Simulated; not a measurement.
Crystal: Zr2S4N, a slab with vacuum.

```
S Zr N
1.0
     7.26000    0.00000    0.00000
    -3.63000    6.28734    0.00000
     0.00000    0.00000   21.06414
S Zr N
8 4 2
Cartesian
  1.8150 1.0479 8.0000
  0.0000 4.1916 8.0000
  5.4450 1.0479 8.0000
  3.6300 4.1916 8.0000
  0.0000 2.0958 10.9156
  -1.8150 5.2395 10.9156
  3.6300 2.0958 10.9156
  1.8150 5.2395 10.9156
  0.0000 0.0000 9.4578
  -1.8150 3.1437 9.4578
  3.6300 0.0000 9.4578
  1.8150 3.1437 9.4578
  3.6300 5.2395 12.4356
  4.1383 4.2754 12.5841
```

The cell isn't the ideal one: N2 (tilted) over a bridge site of the (0 0 1) slab of ZrS2, cut from the database cell, not relaxed.

Program: an electronic-structure code. Alike in all runs: task band structure; potentials or basis built-in PAW; no spin polarisation; cell N2 (tilted) over a bridge site of the (0 0 1) slab of ZrS2, cut from the database cell, not relaxed; k mesh 4 × 4 × 1; smearing fermi-dirac 0.05 eV.

Question: Order these runs on this cell by their band gap on the k mesh, lowest first.
A. level r2SCAN; cutoff (eV) 500
B. level LDA; cutoff (eV) 420
C. level RPBE; cutoff (eV) 420

Answer: B (0.83 eV), C (1.00 eV), A (1.26 eV).

A k mesh can miss the band edges.

Not every run made on this cell is shown here.

Wall times with 14 atoms in the input: RPBE band structure, 69 s; r2SCAN band structure, 2 min; LDA band structure, 2.4 min. They ran on 4 threads of Arm Neoverse V2. Each time covers all that its run computed. The hosts were shared, and the program was a development build.
